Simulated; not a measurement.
# A series in temperature on Li2Se

Plane-wave density functional theory, PAW datasets, Gaussian smearing 0.05 eV: harmonic lattice thermodynamics at fixed volume from displacements in the supercell given; kB is Boltzmann's constant. The results are calculated, by an electronic-structure code.

Structure of every row (space group Fm-3m, No. 225):
```
CELL_PARAMETERS angstrom
0.00000 2.97300 2.97300
2.97300 0.00000 2.97300
2.97300 2.97300 0.00000
ATOMIC_POSITIONS crystal
Li 0.25000 0.25000 0.25000
Li 0.75000 0.75000 0.75000
Se 0.00000 0.00000 0.00000
```

Settings of every row: paw set soft_2; functional PBEsol; spin treatment none; moment partition spheres; spin axis none; wave cutoff 420 eV; SCF start atoms; lower state search light; symmetry use detected; k mesh of unit cell 8x8x8; supercell 2x2x2.

Atom first moment, atom hubbard u: 0 on all atoms.

```csv
row,temperature (K),phonon heat capacity (kB per atom),phonon entropy (kB per atom),phonon free energy (meV per atom)
1,200,2.242,2.044,32.04
2,300,2.612,3.035,9.98
3,400,2.77,3.811,-19.65
4,500,?,?,?
5,600,2.894,4.962,-95.84
6,700,2.921,5.41,-140.58
7,800,2.939,5.802,-188.93
8,900,2.952,6.149,-240.44
9,1000,2.961,6.46,-294.79
```

Question: what phonon heat capacity and phonon entropy should row 4 give?

Worked fit of phonon heat capacity. At high temperature a harmonic heat capacity falls short of its limit by a term in 1/T², so take t = (100 K / T)². The shown rows have t = 0.25, 0.11111, 0.0625, 0.02778, 0.02041, 0.01562, 0.01235, 0.01. Least squares give phonon heat capacity = 2.9986 − 3.8531 × t + 3.307 × t² kB per atom; a straight line predicts inner rows, each left out in turn, worse (root mean square 0.019 against 0.00098 kB per atom). The rows lie off it by 0.000, 0.001, -0.001, 0.000, 0.000, 0.000, 0.000, 0.001. The constant, 2.9986 kB per atom, is to be held against the harmonic limit of 3 k_B an atom. The withheld row has t = 0.04, so the fit gives 2.9986 − 3.8531 × (0.04) + 3.307 × (0.04)² = 2.850 kB per atom.

The calculation gave 2.849 kB per atom. The fit lies 0.001 kB per atom (0.14 % of the column's range) above it, one unit of the last digit.

Worked fit of phonon entropy. Entropy rises as the heat capacity times the change of ln T, so take t = ln(T / 300 K). The shown rows have t = -0.4055, 0, 0.2877, 0.6931, 0.8473, 0.9808, 1.0986, 1.204. Least squares give phonon entropy = 3.0535 + 2.59743 × t + 0.20178 × t² kB per atom; a straight line predicts inner rows, each left out in turn, worse (root mean square 0.048 against 0.015 kB per atom). The rows lie off it by 0.011, -0.018, -0.006, 0.011, 0.011, 0.007, -0.002, -0.013 (root mean square 0.011 kB per atom), a smooth pattern that one more power would take up: the form is only approximate. The slope at t = 0, 2.6 kB per atom, estimates the heat capacity at 300 K. The withheld row has t = 0.5108, so the fit gives 3.0535 + 2.59743 × (0.5108) + 0.20178 × (0.5108)² = 4.433 kB per atom.

The calculation gave 4.438 kB per atom. The fit lies 0.005 kB per atom (0.11 % of the column's range) below it; its largest miss of a shown row is 0.018 kB per atom.

The other values of row 4: phonon free energy -55.28 meV per atom.

The PBEsol phonon run behind this needed 1.7 min of wall time on 4 threads of Intel Xeon at 2.5 GHz (Skylake/Cascade Lake), with a peak memory of 1.6 GiB. The command was `dft run input.yaml --threads 4 --pin off --max-ram 7168MiB --backend cpu --events-out ev --progress --plain --runs-dir out`. The host was shared, so the time is rough. The program was a development build.
